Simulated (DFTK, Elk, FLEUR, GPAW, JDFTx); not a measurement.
**Equation of state of KCl under PBEsol**

```cif
data_structure
_symmetry_space_group_name_H-M 'P 1'
_symmetry_Int_Tables_number 1
_cell_length_a 4.4498
_cell_length_b 4.4498
_cell_length_c 4.4498
_cell_angle_alpha 60.000
_cell_angle_beta 60.000
_cell_angle_gamma 60.000
_cell_volume 62.30
loop_
_atom_site_label
_atom_site_type_symbol
_atom_site_fract_x
_atom_site_fract_y
_atom_site_fract_z
_atom_site_occupancy
K1 K 0.00000 0.00000 0.00000 1
Cl1 Cl 0.50000 0.50000 0.50000 1
```

The cell was scaled at fixed shape and fractions and run with FLEUR, all-electron, FLAPW; PBEsol, k mesh 7 × 7 × 7 on the cell of 2 atoms, fermi-dirac occupations of 0.05 eV, no spin polarisation, no spin-orbit coupling. Energies are those that the program minimises, any entropy of the smearing included.

```csv
V (Å³/atom),energy over the lowest row (meV/atom)
29.2819,2.679
29.9049,?
30.5279,0.000
31.1509,0.918
31.7739,3.129
32.3969,6.461
33.0200,10.792
```

Fit the third-order Birch-Murnaghan form, give V0, B0 and B′, and predict the energy left open.

With y = (V0/V)^(2/3), E = E0 + (9 V0 B0/16) [(y - 1)³ B′ + (y - 1)² (6 - 4y)]. Least squares through the rows shown give V0 = 30.4291 Å³/atom, E0 = -0.021 meV, B0 = 18.52 GPa (1 eV/Å³ = 160.218 GPa) and B′ = 5.04, with a largest miss of 0.005 meV. At V = 29.9049 the form with these constants gives 0.520 meV; the run gave 0.524 meV an atom. Other set-ups at this level, from all their volumes (Å³/atom, GPa): DFTK, PseudoDojo SR PBEsol 0.4.1 standard (PBEsol): V0 30.406, B0 18.45; Elk, all-electron APW+lo, large basis: V0 30.424, B0 18.43; GPAW, PAW data sets generated for this functional: V0 30.396, B0 18.79; JDFTx, PseudoDojo-SR-PBEsol-0.4.1-standard: V0 30.405, B0 18.46. Measured volume: 31.15 Å³/atom at 298.15 K (a printed reference work), so the fit lies -2.3 % from it. The runs are for a static lattice.

Wall-clock times with 2 atoms in the input: PBEsol equation of state in GPAW, 1.9 min on one thread of Intel Xeon Platinum 8488C (Sapphire Rapids). Time covers all that its run computed. The hosts were shared with other jobs.
